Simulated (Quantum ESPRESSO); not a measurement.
SiC (Moissanite 3C):

```
Si C
1.0
     0.00000    2.17900    2.17900
     2.17900    0.00000    2.17900
     2.17900    2.17900    0.00000
Si C
1 1
Direct
  0.00000 0.00000 0.00000
  0.75000 0.75000 0.75000
```

| Property | Result |
| --- | --- |
| Program | Quantum ESPRESSO 7.5 |
| Task | phonons |
| Functional | PBE |
| Potentials or basis | SG15 PBE 1.2 |
| Cutoff | 1197 eV |
| Density cutoff | 4789 eV |
| k mesh | 6 × 6 × 6, shifted |
| Occupations | fermi-dirac, width 0.05 eV |
| Spin | no spin polarisation |
| Mixing beta | 0.5 |
| Most SCF iterations | 120 |
| SCF threshold | 4e-10 Ry |

The first run showed a gap, so the response started from a second, tighter run with fixed occupations.

The run gives a transverse optical frequency of 788 cm⁻¹, an electronic dielectric constant of 6.93 and Born charges of ±2.73 e.

Problem. What are the longitudinal frequency and the static dielectric constant?

Solution. The longitudinal mode lies at 961 cm⁻¹, 173 cm⁻¹ over the transverse one, and the static constant is 10.32. The two agree with the Lyddane-Sachs-Teller relation: (961/788)² = 1.49 and 10.32/6.93 = 1.49.

Caveat: the cell is more than 3 GPa from zero pressure, which shifts response properties; before the sum rule the acoustic modes lie tens of cm⁻¹ from zero, a sign that the density grid also shifts the optical modes.

Time and hardware: the PBE phonon run behind this needed 59 s on one thread of Intel Xeon 6975P-C (Granite Rapids). The host was shared, so the time is rough.
